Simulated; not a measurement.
This script for a comparison of functionals at one structure of TaC, space group Fm-3m with the Python package of the program (0.2.0) holds a mistake.

The script, `xc_tac.py`:
```python
# -*- coding: utf-8 -*-
"""Functional comparison for TaC (totals differ with the potentials too)."""

import logging
import sys

import dft as az
from tabulate import tabulate

logging.basicConfig(stream=sys.stdout, format="[%(levelname)s] %(message)s")
log = logging.getLogger("run")
log.setLevel(logging.INFO)


def main():
    tac = (
        az.Lattice.of((0.0, 2.223, 2.223), (2.223, 0.0, 2.223), (2.223, 2.223, 0.0))
        .atom("Ta", (0.0, 0.0, 0.0))
        .atom("C", (0.5, 0.5, 0.5))
    )

    base = (
        tac.calculation()
        .basis(17 * az.Ha)
        .kpoints(length=22)
        .occupations(az.OccupationsMethod.COLD)
    )

    row = []
    for value in ["revpbe", "pbesol", "pbe"]:
        r = base.functional(value).run(threads=1, backend="cpu").report
        rows.append((value, r["free_energy_ev"] / len(r["lattice"]["sites"]), r["n_iterations"], r["n_kpoints"]))

    print(tabulate(rows, headers=["functional", "F/atom (eV)", "iterations", "k-points"], floatfmt=".4f", tablefmt="simple"))


if __name__ == "__main__":
    main()
```

```console
$ python xc_tac.py
Traceback (most recent call last):
  File "xc_tac.py", line 38, in <module>
    main()
    ~~~~^^
  File "xc_tac.py", line 32, in main
    rows.append((value, r["free_energy_ev"] / len(r["lattice"]["sites"]), r["n_iterations"], r["n_kpoints"]))
    ^^^^
NameError: name 'rows' is not defined. Did you mean: 'row'?
$ echo $?
1
```

What is wrong, and how is it mended?

The fault: a variable's name is misspelt. The change:

`xc_tac.py`:
```python
# -*- coding: utf-8 -*-
"""Functional comparison for TaC (totals differ with the potentials too)."""

import logging
import sys

import dft as az
from tabulate import tabulate

logging.basicConfig(stream=sys.stdout, format="[%(levelname)s] %(message)s")
log = logging.getLogger("run")
log.setLevel(logging.INFO)


def main():
    tac = (
        az.Lattice.of((0.0, 2.223, 2.223), (2.223, 0.0, 2.223), (2.223, 2.223, 0.0))
        .atom("Ta", (0.0, 0.0, 0.0))
        .atom("C", (0.5, 0.5, 0.5))
    )

    base = (
        tac.calculation()
        .basis(17 * az.Ha)
        .kpoints(length=22)
        .occupations(az.OccupationsMethod.COLD)
    )

    rows = []
    for value in ["revpbe", "pbesol", "pbe"]:
        r = base.functional(value).run(threads=1, backend="cpu").report
        rows.append((value, r["free_energy_ev"] / len(r["lattice"]["sites"]), r["n_iterations"], r["n_kpoints"]))

    print(tabulate(rows, headers=["functional", "F/atom (eV)", "iterations", "k-points"], floatfmt=".4f", tablefmt="simple"))


if __name__ == "__main__":
    main()
```

With that change:

```console
$ python xc_tac.py
functional      F/atom (eV)    iterations    k-points
------------  -------------  ------------  ----------
revpbe           -5097.0922             5          35
pbesol           -5027.2663             5          35
pbe              -5092.1836             5          35
```

No spin polarisation was allowed. For a metal this k-point mesh is coarse: on a finer one energies can move by several to tens of meV an atom and pressures by half a GPa or more, differences at one mesh by less. Of the deposited cell: the entry's cell lengths or inner coordinates differ somewhat from later room-temperature determinations. Spin-orbit coupling, which matters for elements this heavy, is left out. The structure is a deposited one; some such entries were measured under pressure or heat, so a shift against it needn't be the functional's error alone. Total energies of different functionals can't be compared; pressures, moments and gaps at this one structure can. The whole script took 4 s on 1 thread of Arm Neoverse N1, on a shared host, peak memory 0.33 GiB.

(A comment or docstring line of the script was reworded after the run, the code is as it ran; lines on the test bed's own set-up are left out of the output.)
